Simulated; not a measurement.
## C: pressure against volume scale

Periodic Kohn-Sham DFT of a crystal at fixed atoms, scaled to volume_scale times the given cell; pressure positive in compression, energy less spherical unpolarised free atoms, largest_vzz the field gradient of largest size among the nuclei. The results are calculated, by an electronic-structure code.

The cell before it is scaled or strained (space group Fd-3m, No. 227):
```
CELL_PARAMETERS angstrom
0.00000 1.78340 1.78340
1.78340 0.00000 1.78340
1.78340 1.78340 0.00000
ATOMIC_POSITIONS crystal
C 0.50000 0.50000 0.50000
C 0.75000 0.75000 0.75000
```

Settings of every row: method frozen-core PAW; functional LDA; relativity scalar; k mesh 16x16x16; filling fermi-dirac; smearing width 0.03 eV; wave cutoff 420 eV; paw set soft_2.

Atom start moment: 0 on all atoms.

Limits: PAW files made with PBE; cell far from its zero-pressure volume.

| row | volume scale | V (Å³/atom) | pressure (GPa) |
| --- | --- | --- | --- |
| 1 | 0.94 | 5.332 | 15.967 |
| 2 | 0.96 | 5.445 | 5.322 |
| 3 | 0.98 | 5.559 | ? |
| 4 | 0.99 | 5.615 | -8.837 |
| 5 | 1 | 5.672 | -13.122 |
| 6 | 1.01 | 5.729 | -17.211 |
| 7 | 1.02 | 5.786 | -21.1 |
| 8 | 1.04 | 5.899 | -28.349 |
| 9 | 1.06 | 6.012 | -34.938 |

Question: what pressure should row 3 give?

Worked fit of pressure. Take u = (V_r/V)^(2/3) − 1 with V_r = 5.7005 Å³ an atom, which is twice the finite (Eulerian) strain; such expansions in the strain, on which the Birch-Murnaghan equation of state is built, carry the rest volume and the bulk modulus. The shown rows have u = 0.04556, 0.03104, 0.01013, 0.00335, -0.00332, -0.00988, -0.02256, -0.03485. Least squares give pressure = −15.1912 + 613.851 × u + 1433.49 × u² + 2310 × u³ GPa; a parabola predicts inner rows, each left out in turn, worse (root mean square 0.039 against 0.019 GPa). The rows lie off it by -0.003, 0.009, -0.014, -0.003, 0.002, 0.018, -0.012, 0.003 (root mean square 0.0098 GPa). The pressure vanishes at u = 0.0234, or V = 5.506 Å³ an atom, and there the bulk modulus at fixed shape and fractions is B = −V dP/dV = (2/3)(1 + u) dP/du = 467 GPa. The withheld row has u = 0.0169, so the fit gives −15.1912 + 613.851 × (0.0169) + 1433.49 × (0.0169)² + 2310 × (0.0169)³ = -4.397 GPa.

The calculation gave -4.335 GPa. The fit lies 0.062 GPa (1.4 % of the value, 0.12 % of the column's range) below it; its largest miss of a shown row is 0.018 GPa.

Cost: 9 timed runs behind this (inputs of 2 atoms) took 1.4 to 21 s of wall time each (median 1.9 s), on one thread of Arm Neoverse V1. Launch command: `dft run input.yaml --threads 1 --pin off --max-ram 3072MiB --backend cpu --events-out ev --progress --plain --runs-dir out`. The hosts were shared, so the times are rough. The program was a development build.
